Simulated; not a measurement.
**CaF2 (Fluorite): the effect of functional**

Crystal: CaF2 (Fluorite).

```
CELL_PARAMETERS angstrom
0.00000 2.78456 2.78456
2.78456 0.00000 2.78456
2.78456 2.78456 0.00000
ATOMIC_POSITIONS crystal
Ca 0.00000 0.00000 0.00000
F 0.75000 0.75000 0.75000
F 0.25000 0.25000 0.25000
```

The cell isn't the ideal one: volume scaled by 1.06.

Alike in all runs:

- Program: an electronic-structure code
- Task: single point
- Potentials or basis: all-electron LAPW, scalar-relativistic
- Basis error allowed: 0.002 eV/atom
- k mesh: 8 × 8 × 8
- Occupations: fermi-dirac, width 0.05 eV
- Spin: no spin polarisation

One run gave: gap on the mesh 6.58 eV; pressure -10.0 GPa. Which functional did it use?
A. PBEsol
B. r2SCAN
C. LDA

C.

| functional | cutoff | gap on the mesh (eV) | pressure (GPa) |
| --- | --- | --- | --- |
| LDA | 230 eV (chosen from the basis error) | 6.58 | -10.0 |
| PBEsol | 231 eV (chosen from the basis error) | 6.78 | -5.8 |
| r2SCAN | 231 eV (chosen from the basis error) | 7.62 | -5.4 |

A k mesh can miss the band edges.

Wall times with 3 atoms in the input: LDA single point, 2.8 s; PBEsol single point, 2.9 s; r2SCAN single point, 3.7 s. They ran on 2 threads of Arm Neoverse V2. Each time covers all that its run computed. The hosts were shared, and the program was a development build.
